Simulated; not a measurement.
**GeS: band edges up the ladder**

Aim: the gap, band edges and levels at named points of GeS.

Method: DFT PBE+D3(BJ), scalar-relativistic, plane waves, PAW.

That is the level of the relaxation; later steps name their own.

1 further run of the same task is left out (set aside as unsound or not needed).

**1. The system as given**

The structure is orthorhombic, space group Pnma (No. 62). The conventional cell has a = 10.656 Å, b = 3.679 Å, c = 4.358 Å, α = 90.00°, β = 90.00°, γ = 90.00°. Ge (site symmetry m) is surrounded by 3 S at 2.46 Å. Around S (site symmetry m) lie 3 Ge at 2.46 Å.

Coordinates:

```cif
data_structure
_symmetry_space_group_name_H-M 'P 1'
_symmetry_Int_Tables_number 1
_cell_length_a 10.6563
_cell_length_b 3.6794
_cell_length_c 4.3581
_cell_angle_alpha 90.000
_cell_angle_beta 90.000
_cell_angle_gamma 90.000
_cell_volume 170.87
loop_
_atom_site_label
_atom_site_type_symbol
_atom_site_fract_x
_atom_site_fract_y
_atom_site_fract_z
_atom_site_occupancy
Ge1 Ge 0.12445 0.25000 0.13524 1
Ge2 Ge 0.37555 0.75000 0.63524 1
Ge3 Ge 0.62445 0.25000 0.36476 1
Ge4 Ge 0.87555 0.75000 0.86476 1
S1 S 0.84939 0.25000 0.49492 1
S2 S 0.65061 0.75000 0.99492 1
S3 S 0.34939 0.25000 0.00508 1
S4 S 0.15061 0.75000 0.50508 1
```

It is the result of an earlier relaxation at this level (volume 21.36 Å³/atom; gap on the mesh: 1.24 eV).

**2. Band edges over the whole zone**

input.yaml

```yaml
crystal:
  lattice:
    - [10.6563156772, 0.0, 0.0]
    - [0.0, 3.6793767035, 0.0]
    - [0.0, 0.0, 4.3580862031]
  atoms:
    - { symbol: Ge, position: [0.1244538411, 0.25, 0.135240578] }
    - { symbol: Ge, position: [0.3755461589, 0.75, 0.635240578] }
    - { symbol: Ge, position: [0.6244538411, 0.25, 0.364759422] }
    - { symbol: Ge, position: [0.8755461589, 0.75, 0.864759422] }
    - { symbol: S, position: [0.8493944109, 0.25, 0.494923475] }
    - { symbol: S, position: [0.6506055891, 0.75, -0.005076525] }
    - { symbol: S, position: [0.3493944109, 0.25, 1.005076525] }
    - { symbol: S, position: [0.1506055891, 0.75, 0.505076525] }
basis:
  ecutwfc: 420
kpoints:
  mp_grid: { grid: [4, 8, 6] }
  band_path: { path: [VBM, CBM], npoints: 2 }
hamiltonian:
  xc: pbe
  dispersion: d3bj
scf:
  occupations: { method: gaussian, width: 0.02 }
output:
  forces: true
  stress: true
  eigenvalues: true
```

Run with:

```
$ dft run input.yaml --threads 4 --pin off --max-ram 10240MiB --backend cpu --events-out ev --progress --plain --runs-dir out
```

Standard output (excerpt; [...] marks lines left out):

```text
Warning: RAYON_NUM_THREADS=4 ignored (pool sized by the plan → 4); use --threads N
[...]
Pseudopotentials: kind: paw
Pseudopotential: Ge, paw, valence charge 14, recommended cutoff 420 eV (normal), Ge.paw
Pseudopotential: S, paw, valence charge 6, recommended cutoff 420 eV (normal), S.paw
Functional definition: PBE
[...]
Crystal: 8 atoms, lattice volume = 170.874 Å³
Basis set: ecut = 420 eV, 3353 PW (Γ), exchange–correlation on 144×50×60 points (8 copies of the dense FFT grid, shifted against one another)
Bands: 48, of which v1, the nominal top of the filled ones, is band 40 counted from 1 (39 counted from 0)
Symmetry: 8 space group operations
Space group: Pnma (ITA 62), of the structure as read, at distance tolerance 5.5e-5 Å
k-points: 60 of 192
[...]
SCF iter   1: F=—  HF=-20792.939128 eV  |F-HF|=—  |Δ(HF+E_count)|=         —  Δρ=1.88e-3  dr2=1.07e-2  ethr=1.77e-3  ⟨swp⟩=6.5  Hψ=11000  notcnv=0  defer=1
[...]
SCF iter   6: F=-20792.935817 eV  HF=-20792.935817 eV  |F-HF|=1.23e-7  |Δ(HF+E_count)|=   7.68e-7  Δρ=8.02e-6  dr2=8.49e-8  ethr=1.25e-10  ⟨swp⟩=8.3  Hψ=11711  notcnv=0
WARN: dispersion: an atom stands within reach of a switch of its C6 between two reference coordination numbers of its element: through that C6 alone, e_disp changes by 0.025 eV or more while the distances to its neighbours run over a stretch of 0.05 Å that contains this geometry (sites [...]
NSCF: frozen V_eff on 64 k-points
NSCF: frozen V_eff on 64 k-points
NSCF: frozen V_eff on 64 k-points
NSCF: frozen V_eff on 64 k-points
NSCF: frozen V_eff on 43 k-points
NSCF: frozen V_eff on 22 k-points
NSCF: frozen V_eff on 64 k-points
NSCF: frozen V_eff on 4 k-points
NSCF: frozen V_eff on 37 k-points
NSCF: frozen V_eff on 33 k-points
NSCF: frozen V_eff on 20 k-points
NSCF: frozen V_eff on 21 k-points
NSCF: frozen V_eff on 8 k-points
NSCF: frozen V_eff on 17 k-points
NSCF: frozen V_eff on 8 k-points
NSCF: frozen V_eff on 4 k-points
NSCF: frozen V_eff on 1 k-points
NSCF: frozen V_eff on 3 k-points
SCF converged after 6 iterations
Free energy (F): -20792.935817 eV
[...]
E sigma→0 (E₀):  -20792.935817 eV
Fermi energy:    7.620600 eV
[...]
--- Forces (eV/Å), atoms counted from 1 ---
  atom   1  Ge     0.00016542     0.00000000    -0.00081725
  atom   2  Ge    -0.00016542     0.00000000    -0.00081725
  atom   3  Ge     0.00016542     0.00000000     0.00081725
  atom   4  Ge    -0.00016542     0.00000000     0.00081725
  atom   5  S     -0.00154706     0.00000000    -0.00107808
  atom   6  S      0.00154706     0.00000000    -0.00107808
  atom   7  S     -0.00154706     0.00000000     0.00107808
  atom   8  S      0.00154706     0.00000000     0.00107808
[...]
--- Stress (GPa, compression-positive) ---
        0.001757       0.000000       0.000000
        0.000000       0.019528       0.000000
        0.000000       0.000000      -0.012670
  P = ⅓ Tr σ = 0.0029 GPa (0.029 kbar)
--- Band table (eV; the first three rows and the last of 60) ---
[...]
```

Wall time 44 s (4 threads of Intel Xeon at 2.70GHz, shared host); peak memory 0.75 GiB.

**3. The run at PBE+D3(BJ) on the hybrid's mesh**

Changes to input.yaml since step 2:

```diff
@@ -17,4 +17,15 @@
 kpoints:
-  mp_grid: { grid: [4, 8, 6] }
-  band_path: { path: [VBM, CBM], npoints: 2 }
+  mp_grid: { grid: [2, 4, 4] }
+  band_path:
+    path:
+      - [0.0, 0.0, 0.0]
+      - [0.5, 0.0, 0.0]
+      - [0.5, 0.5, 0.0]
+      - [0.0, 0.5, 0.0]
+      - [0.0, 0.0, 0.5]
+      - [0.5, 0.0, 0.5]
+      - [0.5, 0.5, 0.5]
+      - [0.0, 0.5, 0.5]
+      - [0.0, 0.0, 0.309896]
+    npoints: 1
 hamiltonian:
@@ -24,2 +35,3 @@
   occupations: { method: gaussian, width: 0.02 }
+  n_extra_bands: 7
 output:
```

Run with:

```
$ dft run input.yaml --threads 4 --pin off --max-ram 10240MiB --backend cpu --events-out ev --progress --plain --runs-dir out
```

Standard output:

```text
Warning: RAYON_NUM_THREADS=4 ignored (pool sized by the plan → 4); use --threads N
scf.n_extra_bands = 7 over 40 filled bands (N_el = 80.0): the run solves 47 bands
Engine: dft, x86_64-unknown-linux-gnu
[... 4 set-up lines as earlier in the session ...]
  parameter kappa = 0.804
  parameter beta = 0.06672455060314922
  exchange = pbe_x(kappa = kappa, mu = beta*pi^2/3)
  correlation = pbe_c(beta = beta)
Crystal: 8 atoms, lattice volume = 170.874 Å³
Basis set: ecut = 420 eV, 3353 PW (Γ), exchange–correlation on 144×50×60 points (8 copies of the dense FFT grid, shifted against one another)
Bands: 47, of which v1, the nominal top of the filled ones, is band 40 counted from 1 (39 counted from 0)
[... 2 set-up lines as earlier in the session ...]
k-points: 18 of 32
Non-local potential: Ge, projectors of the file, l = 0: 2, l = 1: 2, l = 2: 3, l = 3: 1
Non-local potential: S, projectors of the file, l = 0: 2, l = 1: 2, l = 2: 2
PAW form: soft (Blöchl's): semilocal exchange-correlation on the pseudo side does not see the compensation charge
PAW one-centre angular grid: Ge, 590 points (default); XC on 64 Gauss nodes
PAW one-centre angular grid: S, 110 points (default); XC on 64 Gauss nodes
Initial density: superposition of atomic densities (neutral atoms: chi_scale 0, normalization atom), corrected by the library's trained network
Initial wavefunctions: pseudopotential atomic-orbital guess
Functional: x = pbe(κ = 0.804, μ = 0.2195149727645171), c = pbe(β = 0.06672455060314922)
SCF iter   1: F=—  HF=-20792.936065 eV  |F-HF|=—  |Δ(HF+E_count)|=         —  Δρ=1.64e-3  dr2=8.10e-3  ethr=1.77e-3  ⟨swp⟩=6.6  Hψ=3239  notcnv=0
preconditioner: auto → Resta (q_TF=auto, 2.404 Å⁻¹)  ε∞=3.0  [insulator: Δε(μ)=1.245 eV  Ē_g=17.993 eV  σ=0.020 eV  W_gap=1.00  n_scr=44 (ndim 8)  ℏωp=25.4 eV  f_vac=0.000  D(μ)=0.00/eV (n_scr^D=0)  ε∞_Penn≈3.0]
SCF iter   2: F=—  HF=-20792.932876 eV  |F-HF|=—  |Δ(HF+E_count)|=   3.19e-3  Δρ=7.05e-4  dr2=7.89e-4  ethr=1.01e-5  ⟨swp⟩=2.2  Hψ=1365  notcnv=0  defer=39
SCF iter   3: F=—  HF=-20792.933250 eV  |F-HF|=—  |Δ(HF+E_count)|=   3.74e-4  Δρ=2.77e-4  dr2=9.92e-5  ethr=9.86e-7  ⟨swp⟩=3.0  Hψ=1527  notcnv=0  defer=39
SCF iter   4: F=—  HF=-20792.933626 eV  |F-HF|=—  |Δ(HF+E_count)|=   3.76e-4  Δρ=8.65e-5  dr2=1.01e-5  ethr=1.24e-7  ⟨swp⟩=2.0  Hψ=1527  notcnv=0  defer=39
SCF iter   5: F=—  HF=-20792.933631 eV  |F-HF|=—  |Δ(HF+E_count)|=   5.40e-6  Δρ=2.34e-5  dr2=9.33e-7  ethr=1.26e-8  ⟨swp⟩=2.0  Hψ=1527  notcnv=0  defer=39
SCF iter   6: F=-20792.933632 eV  HF=-20792.933632 eV  |F-HF|=1.13e-7  |Δ(HF+E_count)|=   8.83e-7  Δρ=7.61e-6  dr2=7.22e-8  ethr=1.25e-10  ⟨swp⟩=8.2  Hψ=3468  notcnv=0
WARN: dispersion: an atom stands within reach of a switch of its C6 between two reference coordination numbers of its element: through that C6 alone, e_disp changes by 0.025 eV or more while the distances to its neighbours run over a stretch of 0.05 Å that contains this geometry (sites counted from 0 in the run's list of atoms or, in a supercell that it derives, in that cell's: here a list of 8) — site 0 (Ge): coordination number 3.302 (about 3.11 to 3.50 with every neighbour 0.05 Å farther or nearer), switch near 3.408 between the references 2.919 (weight 0.70) and 3.897 (weight 0.30), e_disp changing by some 0.03 eV; site 1 (Ge): coordination number 3.302 (about 3.11 to 3.50 with every neighbour 0.05 Å farther or nearer), switch near 3.408 between the references 2.919 (weight 0.70) and 3.897 (weight 0.30), e_disp changing by some 0.03 eV; site 2 (Ge): coordination number 3.302 (about 3.11 to 3.50 with every neighbour 0.05 Å farther or nearer), switch near 3.408 between the references 2.919 (weight 0.70) and 3.897 (weight 0.30), e_disp changing by some 0.03 eV; site 3 (Ge): coordination number 3.302 (about 3.11 to 3.50 with every neighbour 0.05 Å farther or nearer), switch near 3.408 between the references 2.919 (weight 0.70) and 3.897 (weight 0.30), e_disp changing by some 0.03 eV; some 0.12 eV in sum. This is how the published method behaves, and the energy and the forces stay consistent. Where you compare this geometry's total energy with another's, compare their components.e_disp too, and, where the geometries are yours to choose, keep both on one side of the switch, which a site's coordination number tells: a relaxation that ends in reach of it can search the other side under relax.adjacent_minimum: search, except where no move that the cell, the constraints and the symmetry allow carries the atom there
SCF 1 converged in 6 iterations: F = -20792.933632 eV  dr2 = 7.22e-8
NSCF: frozen V_eff on 9 k-points
SCF converged after 6 iterations
Free energy (F): -20792.933632 eV
Harris-Foulkes:  -20792.933632 eV  (|F-HF|=1.13e-7)
Internal energy: -20792.933632 eV  (E = F + TS)
E sigma→0 (E₀):  -20792.933632 eV
Fermi energy:    7.605914 eV
--- Per-component energies (eV) ---
  E_band       = -635.679501
  E_kinetic    = 862.090947
  E_local      = -10403.369006  (includes V_loc(G=0)·N_el)
  E_nonlocal   = 1771.393498
  E_hartree    = 4486.866553
  E_xc         = -688.403078
  E_vxc        = -604.136724  (∫ρ·V_xc dr)
  E_paw        = -10461.135557  (= ΣΔE_a)
  E_vpaw       = -1235.390354  (= ΣTr[D̂ρ^β])
  E_aug_tail   = 0.001341  (compensation charges beyond the density's cutoff)
  E_ewald      = -6357.759720
  E_disp       = -2.618611  (pairwise vdW)
  E_smearing   = -0.000000  (= −TS)
  E_closure    = -0.000000  (closes the sum)
  Σ components = -20792.933632   (vs F -20792.933632, Δ=0.00e0)
--- Forces (eV/Å), atoms counted from 1 ---
  atom   1  Ge     0.03410635     0.00000000     0.01108302
  atom   2  Ge    -0.03410635     0.00000000     0.01108302
  atom   3  Ge     0.03410635     0.00000000    -0.01108302
  atom   4  Ge    -0.03410635     0.00000000    -0.01108302
  atom   5  S     -0.00495619     0.00000000     0.01559991
  atom   6  S      0.00495619     0.00000000     0.01559991
  atom   7  S     -0.00495619     0.00000000    -0.01559991
  atom   8  S      0.00495619     0.00000000    -0.01559991
  max |Σ_I F_I| component: 1.73e-18 eV/Å
--- Stress (GPa, compression-positive) ---
        0.088622       0.000000       0.000000
        0.000000       0.511512       0.000000
        0.000000       0.000000      -0.503386
  P = ⅓ Tr σ = 0.0322 GPa (0.322 kbar)
--- Band table (eV; the first three rows and the last of 18) ---
  k-point 0: bands = ["-17.3360", "-17.3338", "-17.3291", "-17.3277", "-17.3264", "-17.3254", "-17.3244", "-17.3235", "-17.2965", "-17.2958", "-17.2898", "-17.2891", "-17.2881", "-17.2846", "-17.2760", "-17.2724", "-17.2706", "-17.2694", "-17.2662", "-17.2649", "-7.3157", "-6.9745", "-5.7739", "-5.2102", "-0.8735", "-0.3317", "1.4993", "1.9336", "2.0554", "3.1319", "3.3696", "3.6158", "3.7179", "4.0588", "4.9587", "5.0439", "5.4437", "6.1764", "6.2768", "6.9736", "8.2382", "9.7274", "9.8458", "10.0547", "10.2512", "10.4118", "11.0065"]
  k-point 1: bands = ["-17.3349", "-17.3328", "-17.3299", "-17.3285", "-17.3267", "-17.3253", "-17.3252", "-17.3239", "-17.2945", "-17.2940", "-17.2898", "-17.2892", "-17.2876", "-17.2852", "-17.2755", "-17.2729", "-17.2700", "-17.2690", "-17.2668", "-17.2660", "-7.0250", "-6.6987", "-5.8385", "-5.4000", "-1.4940", "-0.5248", "0.1070", "0.9676", "2.1940", "3.8674", "4.0107", "4.3244", "4.5087", "4.5880", "4.9782", "5.3597", "5.5354", "6.0118", "6.7322", "6.9168", "8.6039", "8.9216", "9.5106", "9.8243", "10.1503", "10.2225", "11.0953"]
  k-point 2: bands = ["-17.3322", "-17.3322", "-17.3306", "-17.3306", "-17.3266", "-17.3266", "-17.3247", "-17.3247", "-17.2910", "-17.2910", "-17.2909", "-17.2909", "-17.2865", "-17.2865", "-17.2742", "-17.2742", "-17.2684", "-17.2684", "-17.2679", "-17.2679", "-6.3302", "-6.3302", "-6.0208", "-6.0208", "-1.3707", "-1.3707", "-0.2364", "-0.2364", "3.2212", "3.2212", "4.6601", "4.6601", "4.9214", "4.9214", "5.4180", "5.4180", "6.1572", "6.1572", "6.7944", "6.7944", "8.7627", "8.7627", "9.5563", "9.5563", "9.9605", "9.9605", "10.0091"]
  k-point 17: bands = ["-17.3342", "-17.3342", "-17.3342", "-17.3342", "-17.3199", "-17.3199", "-17.3199", "-17.3199", "-17.2927", "-17.2927", "-17.2927", "-17.2927", "-17.2842", "-17.2842", "-17.2842", "-17.2842", "-17.2628", "-17.2628", "-17.2628", "-17.2628", "-5.4127", "-5.4127", "-5.4127", "-5.4127", "-0.8241", "-0.8241", "-0.8241", "-0.8241", "2.4618", "2.4618", "2.4618", "2.4618", "3.0688", "3.0688", "3.0688", "3.0688", "5.6479", "5.6479", "5.6479", "5.6479", "9.9653", "9.9653", "9.9653", "9.9653", "11.8040", "11.8040", "11.8040"]
```

It took 4.1 s on 4 threads of Intel Xeon at 2.70GHz, shared host; peak memory 0.59 GiB.

Levels at named points, in eV from the top of the last band filled by count:

```
point  band 38  band 39  band 40  band 41  band 42  band 43
    Γ    -0.84    -0.74    -0.05     1.22     2.71     2.83
    X    -1.79    -0.34    -0.34     2.50     2.50     2.65
    S    -1.39    -1.39    -1.39     1.82     1.82     1.82
    Y    -1.37    -1.03    -1.03     1.55     1.55     1.62
    Z    -0.86    -0.23    -0.23     1.74     1.74     2.54
    U    -0.66    -0.26    -0.26     1.74     1.74     2.44
    R    -1.37    -1.37    -1.37     2.94     2.94     2.94
    T    -2.06    -1.24    -1.24     3.15     3.15     3.38
 top*    -0.61    -0.40     0.00     1.64     1.83     2.21
```

* Points where the relaxation's level has its edges, typed into the path; another level's edges can lie beside them.

[end of part 1 of 2]
